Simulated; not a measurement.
# ZrO: how much relativity matters

Aim: hold the cell of ZrO and change the physics step by step: no relativity; spin-orbit coupling on; inner shells corrected to Dirac's equation.

Computed with an electronic-structure code (DFT, at the level named in each step, unless a step's input says otherwise).

1 further run of the same task is left out (it didn't finish).

## Step 1: The structure to begin with

The structure is cubic, space group Fm-3m (No. 225). Conventional cell: a = 4.620 Å, b = 4.620 Å, c = 4.620 Å, α = 90.00°, β = 90.00°, γ = 90.00°. Around Zr (site symmetry m-3m) lie 6 O at 2.31 Å. Around O (site symmetry m-3m) lie 6 Zr at 2.31 Å.

Coordinates:

```cif
data_structure
_symmetry_space_group_name_H-M 'P 1'
_symmetry_Int_Tables_number 1
_cell_length_a 3.2668
_cell_length_b 3.2668
_cell_length_c 3.2668
_cell_angle_alpha 60.000
_cell_angle_beta 60.000
_cell_angle_gamma 60.000
_cell_volume 24.65
loop_
_atom_site_label
_atom_site_type_symbol
_atom_site_fract_x
_atom_site_fract_y
_atom_site_fract_z
_atom_site_occupancy
Zr1 Zr 0.00000 0.00000 0.00000 1
O1 O 0.50000 0.50000 0.50000 1
```

The cell comes from a crystallographic database entry that wasn't checked; take it as a given geometry, which may be far from equilibrium.

Atoms are numbered in the order of the input: Zr1, O2.

## Step 2: No relativity, LAPW

Input file input.yaml:

```yaml
crystal:
  lattice:
    - [0.0, 2.31, 2.31]
    - [2.31, 0.0, 2.31]
    - [2.31, 2.31, 0.0]
  atoms:
    - { symbol: Zr, position: [0.0, 0.0, 0.0] }
    - { symbol: O, position: [0.5, 0.5, 0.5] }
kpoints:
  mp_grid: { grid: [10, 10, 10] }
  band_path:
    path:
      - [0.0, 0.0, 0.0]
      - [0.5, 0.0, 0.5]
      - [0.625, 0.25, 0.625]
      - [0.375, 0.375, 0.75]
      - [0.0, 0.0, 0.0]
      - [0.5, 0.5, 0.5]
      - [0.5, 0.25, 0.75]
      - [0.5, 0.0, 0.5]
    npoints: 5
scf:
  occupations: { method: fermi_dirac, width: 0.02 }
hamiltonian:
  xc: pbe
  pseudopotentials:
    kind: all_electron
    lapw: { basis_error: 0.0005 }
    relativity: none
output:
  forces: true
  stress: true
  eigenvalues: true
```

On the command line:

```bash
> dft run input.yaml --threads 1 --pin off --max-ram 2048MiB --backend cpu --events-out ev --progress --plain --runs-dir out
```

Log, cut to the lines that bear on the results:

```text
LAPW: plane waves up to 8.997 Å⁻¹, error target 5.0e-4 eV per atom; O in spheres of 1.084 Å, 8 of its electrons in bands, Dirac shells []; Zr in spheres of 1.226 Å, 30 of its electrons in bands, Dirac shells []
[...]
Pseudopotentials: kind: all_electron
Pseudopotential: Zr, LAPW, valence charge 30, Schrödinger's equation, point nucleus
Pseudopotential: O, LAPW, valence charge 8, Schrödinger's equation, point nucleus
Functional definition: PBE
[...]
Crystal: 2 atoms, lattice volume = 24.653 Å³
Basis set: ecut = 308.4310931913075 eV, 307 PW (Γ), exchange–correlation at level 2
Bands: 23, of which v1, the nominal top of the filled ones, is band 19 counted from 1 (18 counted from 0)
Symmetry: 48 space group operations
Space group: Fm-3m (ITA 225), of the structure as read, at distance tolerance 2.9e-5 Å
k-points: 47 of 1000
[...]
SCF iter   1: F=—  HF=-98398.341963 eV  |F-HF|=—  |Δ(HF+E_count)|=         —  Δρ=7.55e-2  dr2=1.73e0  ethr=4.55e-3  ⟨swp⟩=2.0  Hψ=7225  notcnv=0
[...]
the basis was enlarged: its passes take 265.5 KiB over the memory plan, 1 of 1 planned eigensolver slots
[...]
SCF iter   8: F=-98397.210145 eV  HF=-98397.210145 eV  |F-HF|=4.37e-11  |Δ(HF+E_count)|=   9.93e-8  Δρ=1.35e-6  dr2=2.69e-10  ethr=6.51e-10  ⟨swp⟩=2.2  Hψ=3255  notcnv=0
[...]
NSCF: frozen V_eff on 36 k-points
SCF converged after 8 iterations
Free energy (F): -98397.210145 eV
[...]
E sigma→0 (E₀):  -98397.209911 eV
Entropy (-TS):   -0.000469 eV (-0.234 meV/atom)
Fermi energy:    19.592050 eV
[...]
--- Forces (eV/Å), atoms counted from 1 ---
  atom   1  Zr     0.00000000    -0.00000000    -0.00000000
  atom   2  O      0.00000000    -0.00000000    -0.00000000
[...]
--- Stress (GPa, compression-positive) ---
       -2.703551      -0.000000       0.000000
       -0.000000      -2.703551       0.000000
        0.000000       0.000000      -2.703551
  P = ⅓ Tr σ = -2.7036 GPa (-27.036 kbar)
--- Band table (eV; the first three rows and the last of 47) ---
  k-point 0: bands = ["-488.7932", "-363.7594", "-289.1938", "-289.1938", "-289.1938", "-153.3467", "-153.3467", "-153.3214", "-153.3214", "-153.3214", "-28.0257", "-7.6932", "-7.6932", "-7.6932", "-1.7849", "13.8382", "13.8382", "13.8382", "18.5498", "18.5498", "18.5498", "19.3884", "20.5052"]
[...]
```

Run time: 11 s. Hardware: 1 thread of Arm Neoverse V2, shared host; peak memory 0.3 GiB.

In short: pressure -2.70 GPa; no gap.

## Step 3: Spin-orbit coupling on, LAPW

Edit input.yaml of step 2 so:

```diff
@@ -25,6 +25,3 @@
   xc: pbe
-  pseudopotentials:
-    kind: all_electron
-    lapw: { basis_error: 0.0005 }
-    relativity: none
+  pseudopotentials: { kind: all_electron, lapw: { basis_error: 0.0005 } }
 output:
@@ -33 +30,4 @@
   eigenvalues: true
+magnetization:
+  noncollinear: true
+  spin_orbit: true
```

On the command line:

```bash
> dft run input.yaml --threads 1 --pin off --max-ram 2048MiB --backend cpu --events-out ev --progress --plain --runs-dir out
```

Log:

```text
LAPW: plane waves up to 9.062 Å⁻¹, error target 5.0e-4 eV per atom; Dirac's equation on spinors; O in spheres of 1.083 Å, 8 of its electrons in bands; Zr in spheres of 1.227 Å, 30 of its electrons in bands
Engine: dft
Pseudopotentials: kind: all_electron
Pseudopotential: Zr, LAPW, valence charge 30, Dirac's equation, gaussian nucleus
Pseudopotential: O, LAPW, valence charge 8, Dirac's equation, gaussian nucleus
Functional definition: PBE
  parameter kappa = 0.804
  parameter beta = 0.06672455060314922
  exchange = pbe_x(kappa = kappa, mu = beta*pi^2/3)
  correlation = pbe_c(beta = beta)
non-collinear run that drives no moment, with spin-orbit: no starting moment large enough to seed its density (crystal.atoms[].spin), no starting occupations that ask for one, no magnetisation constraint and no magnetic field, so the semilocal B_xc is pinned to zero
Crystal: 2 atoms, lattice volume = 24.653 Å³
Basis set: ecut = 312.87549799784756 eV, 331 PW (Γ), exchange–correlation at level 2
Bands: 46, of which v1, the nominal top of the filled ones, is band 38 counted from 1 (37 counted from 0)
Symmetry: 48 space group operations + 48 with time reversal
Magnetic group: BNS 225.117 (UNI 1619), of the structure as read, at distance tolerance 2.9e-5 Å
k-points: 47 of 1000
Non-local potential: Zr, projectors of the file, none
Non-local potential: O, projectors of the file, none
Initial density: superposition of atomic densities (chi_scale 0.1, normalization cell, long waves kept (reshape's long-wave potential 0.00 eV rms))
Initial wavefunctions: plane waves of lowest kinetic energy (no species holds an atomic orbital)
Functional: x = pbe(κ = 0.804, μ = 0.2195149727645171), c = pbe(β = 0.06672455060314922)
iter 1 solved again at ethr=4.51e-3 eV; its pass at ethr=1.00e-1 eV (dr2=1.71e0 eV) is discarded
SCF iter   1: F=—  HF=-99990.292005 eV  |F-HF|=—  |Δ(HF+E_count)|=         —  Δρ=7.51e-2  dr2=1.71e0  dr2_m=0.00e0 (ungated)  ethr=4.51e-3  |M|=0.00e0 ∫|m|=0.00e0 μB  β_m=0.30  ⟨swp⟩=2.0  Hψ=14490  notcnv=0
preconditioner: auto → Kerker (q_TF=auto, 2.932 Å⁻¹)  [metal: Δε(μ)=0.025 eV  Ē_g=19.344 eV  σ=0.020 eV  W_gap=0.30  n_scr=14 (ndim 8)  ℏωp=29.9 eV  f_vac=0.000  D(μ)=1.44/eV (n_scr^D=14)]
spin=Noncollinear: Kerker preconditioning applied to the charge; magnetization (m_x, m_y, m_z) channels mix plain (no charge-response kernel on spin).
SCF iter   2: F=—  HF=-99989.242895 eV  |F-HF|=—  |Δ(HF+E_count)|=    1.05e0  Δρ=3.22e-2  dr2=3.44e-1  dr2_m=0.00e0 (ungated)  ethr=4.51e-3  |M|=0.00e0 ∫|m|=0.00e0 μB  β_m=0.33  ⟨swp⟩=2.0  Hψ=6530  notcnv=0
SCF iter   3: F=—  HF=-99989.184705 eV  |F-HF|=—  |Δ(HF+E_count)|=         —  Δρ=2.13e-2  dr2=1.58e-1  dr2_m=0.00e0 (ungated)  ethr=9.05e-4  |M|=0.00e0 ∫|m|=0.00e0 μB  β_m=0.66  ⟨swp⟩=2.0  Hψ=6445  notcnv=0
the basis was enlarged: its passes take 5.0 MiB over the memory plan, 1 of 1 planned eigensolver slots
iter 4 solved again at ethr=2.13e-5 eV; its pass at ethr=4.16e-4 eV (dr2=8.10e-3 eV) is discarded
SCF iter   4: F=—  HF=-99989.159002 eV  |F-HF|=—  |Δ(HF+E_count)|=   2.57e-2  Δρ=4.86e-3  dr2=8.09e-3  dr2_m=0.00e0 (ungated)  ethr=2.13e-5  |M|=0.00e0 ∫|m|=0.00e0 μB  β_m=0.83  ⟨swp⟩=2.0  Hψ=10919  notcnv=0
SCF iter   5: F=—  HF=-99989.160901 eV  |F-HF|=—  |Δ(HF+E_count)|=   1.90e-3  Δρ=1.24e-3  dr2=1.30e-4  dr2_m=0.00e0 (ungated)  ethr=2.13e-5  |M|=0.00e0 ∫|m|=0.00e0 μB  β_m=0.79  ⟨swp⟩=2.0  Hψ=6748  notcnv=0
SCF iter   6: F=—  HF=-99989.160710 eV  |F-HF|=—  |Δ(HF+E_count)|=   1.92e-4  Δρ=3.96e-4  dr2=2.47e-5  dr2_m=0.00e0 (ungated)  ethr=3.42e-7  |M|=0.00e0 ∫|m|=0.00e0 μB  β_m=0.78  ⟨swp⟩=2.9  Hψ=6751  notcnv=0
SCF iter   7: F=—  HF=-99989.160713 eV  |F-HF|=—  |Δ(HF+E_count)|=   3.05e-6  Δρ=1.69e-4  dr2=5.91e-6  dr2_m=0.00e0 (ungated)  ethr=6.49e-8  |M|=0.00e0 ∫|m|=0.00e0 μB  β_m=0.89  ⟨swp⟩=2.0  Hψ=6466  notcnv=0
SCF iter   8: F=—  HF=-99989.160714 eV  |F-HF|=—  |Δ(HF+E_count)|=   1.43e-6  Δρ=3.15e-5  dr2=2.39e-7  dr2_m=0.00e0 (ungated)  ethr=1.56e-8  |M|=0.00e0 ∫|m|=0.00e0 μB  β_m=0.94  ⟨swp⟩=3.0  Hψ=6792  notcnv=0
SCF iter   9: F=-99989.160714 eV  HF=-99989.160714 eV  |F-HF|=9.14e-9  |Δ(HF+E_count)|=   3.28e-8  Δρ=8.65e-6  dr2=1.87e-8  dr2_m=0.00e0 (ungated)  ethr=6.30e-10  |M|=0.00e0 ∫|m|=0.00e0 μB  ⟨swp⟩=2.0  Hψ=6466  notcnv=0
SCF 1 converged in 9 iterations: F = -99989.160714 eV  dr2 = 1.87e-8
NSCF: frozen V_eff on 36 k-points
SCF converged after 9 iterations
Magnetization: |M| = 0.0000 μB,  M = (+0.0000, +0.0000, +0.0000) μB
Absolute magnetization: 0.0000 μB (∫|m|)
  site 0: m = (+0.0000, +0.0000, +0.0000) μB, |m| = 0.0000 μB  (R = 1.23 Å)
  site 1: m = (+0.0000, +0.0000, +0.0000) μB, |m| = 0.0000 μB  (R = 1.08 Å)
Free energy (F): -99989.160714 eV
Harris-Foulkes:  -99989.160714 eV  (|F-HF|=9.14e-9)
Internal energy: -99989.159841 eV  (E = F + TS)
E sigma→0 (E₀):  -99989.160278 eV
Entropy (-TS):   -0.000873 eV (-0.436 meV/atom)
Fermi energy:    19.642849 eV
--- Per-component energies (eV) ---
  E_band       = -5008.738518
  E_kinetic    = 103253.015936
  E_xc         = -3346.404435
  E_electrostatic = -199895.771341  (all electrons and nuclei)
  E_smearing   = -0.000873  (= −TS)
  E_closure    = 0.000000  (closes the sum)
  E_atoms      = -99972.324347  (free atoms, spherical and without spin; not in F)
  Σ components = -99989.160714   (vs F -99989.160714, Δ=0.00e0)
  Basis errors (estimates in eV, not in F): energy 1.9e-4 per atom: plane waves 1.7e-4 (8.9e-5 summed), levels above the bands 2.5e-26, relativity 1.5e-8, radial functions 2.1e-5, core shells 2.7e-12; eigenvalues (radial functions only) 6.8e-7; not estimated: angular momenta, meshes, grids; target (lapw.basis_error) 5.0e-4; muffin-tin radii O 1.083 Å, Zr 1.227 Å
--- Forces (eV/Å), atoms counted from 1 ---
  atom   1  Zr    -0.00000000     0.00000000    -0.00000000
  atom   2  O      0.00000000    -0.00000000    -0.00000000
  max |Σ_I F_I| component: 4.57e-25 eV/Å
--- Stress (GPa, compression-positive) ---
       -3.001029      -0.000000       0.000000
       -0.000000      -3.001029       0.000000
        0.000000       0.000000      -3.001029
  P = ⅓ Tr σ = -3.0010 GPa (-30.010 kbar)
--- Band table (eV; the first three rows and the last of 47) ---
  k-point 0: bands = ["-489.2957", "-489.2957", "-380.3216", "-380.3216", "-302.5789", "-302.5789", "-288.9108", "-288.9108", "-288.9108", "-288.9108", "-151.8763", "-151.8763", "-151.8763", "-151.8763", "-149.3843", "-149.3843", "-149.3843", "-149.3843", "-149.3698", "-149.3698", "-30.5240", "-30.5240", "-9.4167", "-9.4167", "-7.6237", "-7.6237", "-7.6237", "-7.6237", "-1.9953", "-1.9953", "13.7148", "13.7148", "13.7865", "13.7865", "13.7865", "13.7865", "18.6443", "18.6443", "18.6443", "18.6443", "18.7192", "18.7192", "18.8649", "18.8649", "20.6848", "20.6848"]
  k-point 1: bands = ["-489.2957", "-489.2957", "-380.3216", "-380.3216", "-302.5789", "-302.5789", "-288.9108", "-288.9108", "-288.9108", "-288.9108", "-151.8763", "-151.8763", "-151.8763", "-151.8763", "-149.3843", "-149.3843", "-149.3843", "-149.3843", "-149.3698", "-149.3698", "-30.5116", "-30.5116", "-9.4618", "-9.4618", "-7.7297", "-7.7297", "-7.6323", "-7.6323", "-1.8413", "-1.8413", "13.2882", "13.2882", "13.4939", "13.4939", "13.5307", "13.5307", "18.6803", "18.6803", "18.8763", "18.8763", "18.9283", "18.9283", "19.4189", "19.4189", "21.0965", "21.0965"]
  k-point 2: bands = ["-489.2957", "-489.2957", "-380.3216", "-380.3216", "-302.5789", "-302.5789", "-288.9108", "-288.9108", "-288.9108", "-288.9108", "-151.8763", "-151.8763", "-151.8763", "-151.8763", "-149.3843", "-149.3843", "-149.3843", "-149.3843", "-149.3698", "-149.3698", "-30.4790", "-30.4790", "-9.5924", "-9.5924", "-7.9667", "-7.9667", "-7.6549", "-7.6549", "-1.4649", "-1.4649", "12.3060", "12.3060", "12.9353", "12.9353", "12.9618", "12.9618", "18.8500", "18.8500", "19.5143", "19.5143", "19.5603", "19.5603", "20.6646", "20.6646", "22.1247", "22.1247"]
  k-point 46: bands = ["-489.2957", "-489.2957", "-380.3216", "-380.3216", "-302.5789", "-302.5789", "-288.9108", "-288.9108", "-288.9108", "-288.9108", "-151.8763", "-151.8763", "-151.8763", "-151.8763", "-149.3843", "-149.3843", "-149.3843", "-149.3843", "-149.3698", "-149.3698", "-30.3507", "-30.3507", "-9.9024", "-9.9024", "-8.2807", "-8.2807", "-8.1469", "-8.1469", "-1.4058", "-1.4058", "12.0915", "12.0915", "12.6219", "12.6219", "12.8043", "12.8043", "18.1602", "18.1602", "20.2115", "20.2115", "22.0570", "22.0570", "23.4246", "23.4246", "24.1288", "24.1288"]
```

Wall time 1.8 min (1 thread of Arm Neoverse V2, shared host); peak memory 0.54 GiB.

Result: pressure -3.00 GPa; no gap.

At the corners of the path (eV, zero at the Fermi level):

| point | band 35 | band 36 | band 37 | band 38 | band 39 | band 40 | band 41 |
| --- | --- | --- | --- | --- | --- | --- | --- |
| Γ | -5.86 | -5.86 | -1.00 | -1.00 | -1.00 | -1.00 | -0.92 |
| X | -6.11 | -6.11 | -4.00 | -4.00 | 2.12 | 2.12 | 2.77 |
| U | -6.94 | -6.94 | -1.96 | -1.96 | 1.78 | 1.78 | 2.78 |
| K | -6.94 | -6.94 | -1.96 | -1.96 | 1.78 | 1.78 | 2.78 |
| Γ | -5.86 | -5.86 | -1.00 | -1.00 | -1.00 | -1.00 | -0.92 |
| L | -7.79 | -7.79 | 0.76 | 0.76 | 2.01 | 2.01 | 2.08 |
| W | -6.90 | -6.90 | -0.50 | -0.50 | -0.46 | -0.46 | 2.43 |
| X | -6.11 | -6.11 | -4.00 | -4.00 | 2.12 | 2.12 | 2.77 |

## Step 4: Spin-orbit coupling on, PAW

Edit input.yaml of step 3 so:

```diff
@@ -25,3 +25,3 @@
   xc: pbe
-  pseudopotentials: { kind: all_electron, lapw: { basis_error: 0.0005 } }
+  pseudopotentials: { kind: paw_fr }
 output:
@@ -30,2 +30,3 @@
   eigenvalues: true
+  efg: { contact_densities: true }
 magnetization:
```

On the command line:

```bash
> dft run input.yaml --threads 1 --pin off --max-ram 2048MiB --backend cpu --events-out ev --progress --plain --runs-dir out
```

Log, cut to the lines that bear on the results:

```text
[...]
Pseudopotentials: kind: paw_fr
Pseudopotential: Zr, paw_fr, valence charge 12, recommended cutoff 420 eV (normal)#standard-fr
Pseudopotential: O, paw_fr, valence charge 6, recommended cutoff 420 eV (normal)#standard-fr
Functional definition: PBE
[...]
non-collinear run that drives no moment, with spin-orbit: no starting moment large enough to seed its density (crystal.atoms[].spin), no starting occupations that ask for one, no magnetisation constraint and no magnetic field, so the semilocal B_xc is pinned to zero
Crystal: 2 atoms, lattice volume = 24.653 Å³
Basis set: ecut = 420 eV, 531 PW (Γ), exchange–correlation on 48×48×48 points (8 copies of the dense FFT grid, shifted against one another)
Bands: 26, of which v1, the nominal top of the filled ones, is band 18 counted from 1 (17 counted from 0)
Symmetry: 48 space group operations + 48 with time reversal
[...]
Free energy (F): -4754.176197 eV
[...]
E sigma→0 (E₀):  -4754.175761 eV
Entropy (-TS):   -0.000872 eV (-0.436 meV/atom)
Fermi energy:    17.952253 eV
[...]
--- Forces (eV/Å), atoms counted from 1 ---
  atom   1  Zr    -0.00000000     0.00000000     0.00000000
  atom   2  O      0.00000000    -0.00000000     0.00000000
[...]
--- Stress (GPa, compression-positive) ---
       -3.022862      -0.000000      -0.000000
        0.000000      -3.022862      -0.000000
       -0.000000      -0.000000      -3.022862
  P = ⅓ Tr σ = -3.0229 GPa (-30.229 kbar)
--- PAW observables at the nuclei: V_zz in 10²¹ V/m², potentials from the cell's mean, atoms counted from 1 ---
  atom   1  Zr V_zz =    +0.000000   η = 0.0000   by run symmetry: forbidden
            electrostatic potential = -5932.589381 V   contact ρ = 491201.258469 e/Å³
  atom   2  O  V_zz =    -0.000000   η = 0.0000   by run symmetry: forbidden
            electrostatic potential = -630.355658 V   contact ρ = 2156.600039 e/Å³
--- Band table (eV; the first three rows and the last of 47) ---
[... band rows left out ...]
[...]
```

Wall time 11 s (1 thread of Arm Neoverse V2, shared host); peak memory 0.5 GiB.

This run gives: pressure -3.02 GPa; no gap.

## Step 5: Inner shells corrected to Dirac's equation, LAPW

Input file input.yaml:

```yaml
crystal:
  lattice:
    - [0.0, 2.31, 2.31]
    - [2.31, 0.0, 2.31]
    - [2.31, 2.31, 0.0]
  atoms:
    - { symbol: Zr, position: [0.0, 0.0, 0.0] }
    - { symbol: O, position: [0.5, 0.5, 0.5] }
kpoints:
  mp_grid: { grid: [10, 10, 10] }
scf:
  occupations: { method: fermi_dirac, width: 0.02 }
hamiltonian:
  xc: pbe
  pseudopotentials:
    kind: all_electron
    lapw: { basis_error: 0.0005 }
    dirac_shells: { Zr: ["3p", "3d"] }
output:
  forces: true
  stress: true
  eigenvalues: true
```

On the command line:

```bash
> dft run input.yaml --threads 1 --pin off --max-ram 2048MiB --backend cpu --events-out ev --progress --plain --runs-dir out
```

Log, cut to the lines that bear on the results:

```text
LAPW: plane waves up to 8.994 Å⁻¹, error target 5.0e-4 eV per atom; small_component_spin mean_spin; O in spheres of 1.084 Å, 8 of its electrons in bands, Dirac shells []; Zr in spheres of 1.226 Å, 30 of its electrons in bands, Dirac shells [2p, 3p, 3d]
[...]
Pseudopotentials: kind: all_electron
Pseudopotential: Zr, LAPW, valence charge 30, Koelling and Harmon's equation with Dirac's for 2p 3p 3d, gaussian nucleus
Pseudopotential: O, LAPW, valence charge 8, Koelling and Harmon's equation, gaussian nucleus
Functional definition: PBE
[...]
Crystal: 2 atoms, lattice volume = 24.653 Å³
Basis set: ecut = 308.1648978433093 eV, 307 PW (Γ), exchange–correlation at level 2
Bands: 23, of which v1, the nominal top of the filled ones, is band 19 counted from 1 (18 counted from 0)
Symmetry: 48 space group operations
[...]
the basis was enlarged: its passes take 293.9 KiB over the memory plan, 1 of 1 planned eigensolver slots
[...]
SCF iter   8: F=-99988.939136 eV  HF=-99988.939136 eV  |F-HF|=1.31e-10  |Δ(HF+E_count)|=   1.36e-8  Δρ=8.33e-7  dr2=8.81e-11  ethr=5.38e-11  ⟨swp⟩=2.8  Hψ=3281  notcnv=0
[...]
SCF converged after 8 iterations
Free energy (F): -99988.939136 eV
[...]
E sigma→0 (E₀):  -99988.938701 eV
Entropy (-TS):   -0.000870 eV (-0.435 meV/atom)
Fermi energy:    19.641509 eV
[...]
--- Forces (eV/Å), atoms counted from 1 ---
  atom   1  Zr    -0.00000000    -0.00000000    -0.00000000
  atom   2  O      0.00000000    -0.00000000    -0.00000000
[...]
--- Stress (GPa, compression-positive) ---
       -3.002725      -0.000000      -0.000000
       -0.000000      -3.002725      -0.000000
       -0.000000      -0.000000      -3.002725
  P = ⅓ Tr σ = -3.0027 GPa (-30.027 kbar)
--- Band table (eV; the first three rows and the last of 47) ---
[... band rows left out ...]
[...]
```

It took 9.7 s on 1 thread of Arm Neoverse V2, shared host; peak memory 0.31 GiB.

Read from it: pressure -3.00 GPa; no gap.

## Step 6: Side by side

```
                                             run  pressure (GPa)  SCF cycles, all passes
                             no relativity, LAPW           -2.70                       8
                    spin-orbit coupling on, LAPW           -3.00                       9
                     spin-orbit coupling on, PAW           -3.02                       8
inner shells corrected to Dirac's equation, LAPW           -3.00                       8
```

## Step 7: Outcome

| quantity | value |
| --- | --- |
| pressure, no relativity, LAPW | -2.70 GPa |
| pressure, spin-orbit coupling on, LAPW | -3.00 GPa |
| pressure, inner shells corrected to Dirac's equation, LAPW | -3.00 GPa |

Going from no relativity to the scalar-relativistic run with inner shells corrected to Dirac's equation moves the pressure by -0.30 GPa; the heaviest element has Z = 40. From that run, spin-orbit coupling moves the pressure by less than 0.01 GPa. With spin-orbit coupling: in pressure, PAW differs from LAPW by -0.02 GPa.
